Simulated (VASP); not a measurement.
Crystal: Li3Bi.

```
CELL_PARAMETERS angstrom
0.00000 3.34550 3.34550
3.34550 0.00000 3.34550
3.34550 3.34550 0.00000
ATOMIC_POSITIONS crystal
Li 0.75000 0.75000 0.75000
Li 0.50000 0.50000 0.50000
Li 0.25000 0.25000 0.25000
Bi 0.00000 0.00000 0.00000
```

The cell comes from a database or a generator and needn't be the stable form of this composition.

| Property | Result |
| --- | --- |
| Program | VASP 6.6.1 |
| Task | relaxation of cell and atoms |
| Functional | PBE |
| Dispersion | D3(BJ) |
| Potentials or basis | VASP PAW PBE potentials, release 64 (Li_sv, Bi_d) |
| Cutoff | 600 eV |
| k mesh | 10 × 10 × 10 |
| Occupations | gaussian, width 0.02 eV |
| Spin | no spin polarisation |

At the start: pressure -2.3 GPa; volume 18.72 Å³/atom.

Where does the relaxation end?

Over 4 steps the energy falls by 10.9 meV/atom and the volume is 17.28 Å³/atom (-7.7 %); space group Fm-3m (No. 225, to 0.05 Å).

Step by step:
| step | energy change (eV) | largest force (eV/Å) | pressure (GPa) | volume (Å³) |
| --- | --- | --- | --- | --- |
| 1 | 0.0000 | 0.0000 | -2.28 | 74.89 |
| 2 | -0.0319 | 0.0000 | -1.27 | 72.04 |
| 3 | -0.0437 | 0.0000 | -0.11 | 69.37 |
| 4 | -0.0438 | 0.0000 | 0.00 | 69.13 |

Final structure:
```yaml
crystal:
  lattice:
    - [0.00000, 3.25747, 3.25747]
    - [3.25747, 0.00000, 3.25747]
    - [3.25747, 3.25747, 0.00000]
  atoms:
    - { symbol: Li, position: [0.75000, 0.75000, 0.75000] }
    - { symbol: Li, position: [0.50000, 0.50000, 0.50000] }
    - { symbol: Li, position: [0.25000, 0.25000, 0.25000] }
    - { symbol: Bi, position: [0.00000, 0.00000, 0.00000] }
```

Caveat: the cutoff is under 1.25 times the usual one of these potentials, so pressure, stress and relaxed cells hold a basis-set (Pulay) error.

Run time: the PBE+D3(BJ) cell relaxation behind this (4 atoms in its input) took 78 s of wall time on one MPI rank of Intel Xeon 6975P-C (Granite Rapids). Command: `mpirun -np 1 vasp_std > vasp.out`. The host was shared with other jobs, which can slow a run.
